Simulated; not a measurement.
Energy landscape near a ScAl structure

The calculation used an electronic-structure code, DFT PBEsol, scalar-relativistic, plane waves, PAW.

Settings: cutoff 420 eV, Γ-centred mesh 10×10×12 on the computed 4-atom cell, Gaussian smearing of 0.10 eV; no spin polarisation.

Reference cell:

```yaml
crystal:
  lattice:
    - [2.16340, -5.25022, 0.00000]
    - [2.16340, 5.25022, 0.00000]
    - [0.00000, 0.00000, 3.77129]
  atoms:
    - { symbol: Sc, position: [0.86468, 0.13532, 0.25000] }
    - { symbol: Sc, position: [0.13532, 0.86468, 0.75000] }
    - { symbol: Al, position: [0.58451, 0.41549, 0.25000] }
    - { symbol: Al, position: [0.41549, 0.58451, 0.75000] }
```

Each variant moves atoms of this cell by the vectors given, if any (Å), and then applies a symmetric strain (tensor components, Cartesian axes). The reference cell isn't relaxed at this level. Energies are per atom at zero smearing, counted from the lowest variant. Pressure is positive in compression.

1. strain (xx yy zz yz xz xy, %) -5.06 3.21 4.66 0.00 0.00 0.00; moves: Sc1 (0.000, -0.282, 0.000); Sc2 (0.000, 0.282, 0.000); Al3 (0.000, 0.213, 0.000); Al4 (0.000, -0.213, 0.000)
2. strain (xx yy zz yz xz xy, %) -4.06 -3.68 -2.37 0.00 0.00 0.00; moves: Sc1 (0.000, 0.048, 0.000); Sc2 (0.000, -0.048, 0.000); Al3 (0.000, 0.070, 0.000); Al4 (0.000, -0.070, 0.000)
3. strain (xx yy zz yz xz xy, %) 1.80 -6.09 4.01 -3.83 0.00 0.00; moves: Sc1 (0.000, 0.095, -0.174); Sc2 (0.000, -0.095, 0.174); Al3 (0.000, -0.017, 0.073); Al4 (0.000, 0.017, -0.073)

```
result  ΔE (meV/atom) P (GPa) largest force (eV/Å)
     A          141.7     1.12                  1.26
     B          177.6     4.85                  2.05
     C            0.0     7.07                  1.02
```

Problem. Which variant gave which result?

Solution. A is 3, B is 1, C is 2.

Time and hardware: 3 timed runs behind this (PBEsol single point; inputs of 4 atoms) took 32 to 55 s of wall time each, on one thread (processor not recorded). Launch command: `dft run input.yaml --threads 1 --pin off --max-ram 1331MiB --backend cpu --events-out ev --progress --plain --runs-dir out`. The program was a development build.
